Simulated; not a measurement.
Method: DFT PBE, scalar-relativistic, plane waves, PAW.

Cutoff 420 eV; k points 6×6×8 on the computed 18-atom cell (Γ-centred); Gaussian smearing, width 0.10 eV; collinear spin from starting moments 0 0 0 0 2.6 2.6 2.6 2.6 2.6 2.6 0.33 0.33 0.36 0.36 0.36 0.36 0.33 0.33 μB.

```yaml
crystal:
  lattice:
    - [6.90219, -3.13781, 0.00000]
    - [6.90219, 3.13781, 0.00000]
    - [-1.69095, 0.00000, 5.40665]
  atoms:
    - { symbol: Na, position: [0.99993, 0.76163, 0.02438] }
    - { symbol: Na, position: [0.76163, 0.99993, 0.52438] }
    - { symbol: Na, position: [0.23837, 0.00007, 0.47562] }
    - { symbol: Na, position: [0.00007, 0.23837, 0.97562] }
    - { symbol: Co, position: [0.19543, 0.43843, 0.42629] }
    - { symbol: Co, position: [0.43843, 0.19543, 0.92629] }
    - { symbol: Co, position: [0.56157, 0.80457, 0.07371] }
    - { symbol: Co, position: [0.80457, 0.56157, 0.57371] }
    - { symbol: Co, position: [0.51786, 0.48214, 0.25000] }
    - { symbol: Co, position: [0.48214, 0.51786, 0.75000] }
    - { symbol: O, position: [0.24497, 0.67215, 0.45579] }
    - { symbol: O, position: [0.67215, 0.24497, 0.95579] }
    - { symbol: O, position: [0.40183, 0.13791, 0.23085] }
    - { symbol: O, position: [0.86209, 0.59817, 0.26915] }
    - { symbol: O, position: [0.13791, 0.40183, 0.73085] }
    - { symbol: O, position: [0.59817, 0.86209, 0.76915] }
    - { symbol: O, position: [0.32785, 0.75503, 0.04421] }
    - { symbol: O, position: [0.75503, 0.32785, 0.54421] }
```

**Question.** Is this geometry at equilibrium? Which atom feels the largest force?

**Answer.** It isn't. Atom 6 (Co) feels (0.26, 0.14, 0.27) eV/Å, 0.399 eV/Å in size, and symmetry-related atoms feel the same size.

**Question.** Give all forces and the stress.

**Answer.**
| atom | Fx | Fy | Fz |
| --- | --- | --- | --- |
| Na1 | 0.056 | -0.096 | 0.021 |
| Na2 | 0.056 | 0.096 | 0.021 |
| Na3 | -0.056 | -0.096 | -0.021 |
| Na4 | -0.056 | 0.096 | -0.021 |
| Co5 | 0.259 | -0.137 | 0.271 |
| Co6 | 0.259 | 0.137 | 0.271 |
| Co7 | -0.259 | -0.137 | -0.271 |
| Co8 | -0.259 | 0.137 | -0.271 |
| Co9 | 0.000 | 0.042 | 0.000 |
| Co10 | 0.000 | -0.042 | 0.000 |
| O11 | -0.372 | -0.063 | 0.074 |
| O12 | -0.372 | 0.063 | 0.074 |
| O13 | -0.094 | 0.171 | -0.164 |
| O14 | 0.094 | 0.171 | 0.164 |
| O15 | -0.094 | -0.171 | -0.164 |
| O16 | 0.094 | -0.171 | 0.164 |
| O17 | 0.372 | -0.063 | -0.074 |
| O18 | 0.372 | 0.063 | -0.074 |
Stress (GPa, compression positive):
```
-5.59  0.00  0.56
 0.00 -4.61  0.00
 0.56  0.00 -5.55
```

Moments started parallel, and an antiferromagnetic order may lie lower.

Cost: 1 run of about 5.8 core-minutes, on AMD EPYC 9R45 (Zen 5) (shared hosts).